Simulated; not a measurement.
A run of the program is set up as follows.

Contents of run.py:

```python
import json

import ase.io
import numpy as np
from ase.calculators.calculator import CalculationFailed, Calculator
from ase.stress import full_3x3_to_voigt_6_stress
from ase.units import GPa
from ase.vibrations import Vibrations

import dft as az

class DftCalculator(Calculator):
    implemented_properties = ["energy", "free_energy", "forces", "stress", "magmom"]

    def calculate(self, atoms, properties, system_changes):
        super().calculate(atoms, properties, system_changes)
        structure = atoms.copy()
        structure.set_constraint()
        structure.set_momenta(None)
        structure.set_masses(None)
        outcome = (
            az.Crystal.from_ase(structure)
            .calculation()
            .basis(xc_grid=2)
            .kpoints(7, 7, 4)
            .functional(exchange="b88", correlation="pbe", dispersion="d3bj")
            .pseudopotentials(kind="paw")
            .scf(tolerance=2e-10)
            .occupations(method="methfessel_paxton", width=0.05)
            .forces()
            .stress()
            .run(threads=2)
        )
        if not outcome.report["converged"]:
            raise CalculationFailed("SCF not converged")
        report = outcome.report
        self.results = {
            "free_energy": report["lagrangian_ev"],
            "energy": report["lagrangian_ev"],
            "forces": np.array(report["forces_ev_ang"]),
            "stress": -GPa * full_3x3_to_voigt_6_stress(report["stress_gpa"]),
            "magmom": report["magnetization_mub"],
        }

np.set_printoptions(precision=5, suppress=True, linewidth=110)
atoms = ase.io.read("Ta2C.cif")
atoms.info.pop("occupancy", None)
atoms.calc = DftCalculator()
vib = Vibrations(atoms, delta=0.01)
vib.run()
vib.summary()
f = vib.get_frequencies()
json.dump({"q": [[0, 0, 0]], "cm": [(f.real - f.imag).tolist()]}, open("results.json", "w"))
```

Contents of Ta2C.cif:

```cif
data_Ta2C
_cell_length_a 3.10590000
_cell_length_b 3.10590000
_cell_length_c 4.94640000
_cell_angle_alpha 90.00000000
_cell_angle_beta 90.00000000
_cell_angle_gamma 120.00000000
_space_group_name_H-M_alt 'P-3m1'
_space_group_name_Hall '-P 3 2"'
_space_group_IT_number 164
loop_
_space_group_symop_operation_xyz
'x,y,z'
'-x,-y,-z'
'-y,x-y,z'
'y,-x+y,-z'
'-x+y,-x,z'
'x-y,x,-z'
'y,x,-z'
'-y,-x,z'
'x-y,-y,-z'
'-x+y,y,z'
'-x,-x+y,-z'
'x,x-y,z'
loop_
_atom_site_label
_atom_site_type_symbol
_atom_site_symmetry_multiplicity
_atom_site_Wyckoff_symbol
_atom_site_fract_x
_atom_site_fract_y
_atom_site_fract_z
_atom_site_occupancy
Ta1 Ta 2 d 0.6666666667 0.3333333333 0.7479900000 1
C1 C 1 a 0.0000000000 0.0000000000 0.0000000000 1
```

Potentials or basis: built-in PAW.

Command:

```console
$ python run.py
```

Q: Estimate the highest phonon frequency at Γ, LO-TO splitting left out.

A: 657 cm⁻¹.

Q: What does it give for the largest force?

A: 0.489 eV/Å.

Forces on the atoms (eV/Å):
```
Ta   0.000  0.000 -0.489
Ta   0.000  0.000  0.489
C    0.000  0.000  0.000
```

Caveat: the potentials were made for another functional, which shifts forces and pressure; the cell is more than 3 GPa from zero pressure, which shifts response properties; the dispersion damping was fitted for another functional or another form of the correction. Spin-orbit coupling is left out, which matters for the levels of Ta.

Cost: the BPBE+D3(BJ) phonon run behind this took 79 s of wall time on 2 threads of Arm Neoverse N1. The host was shared, so the time is rough. The program was a development build.
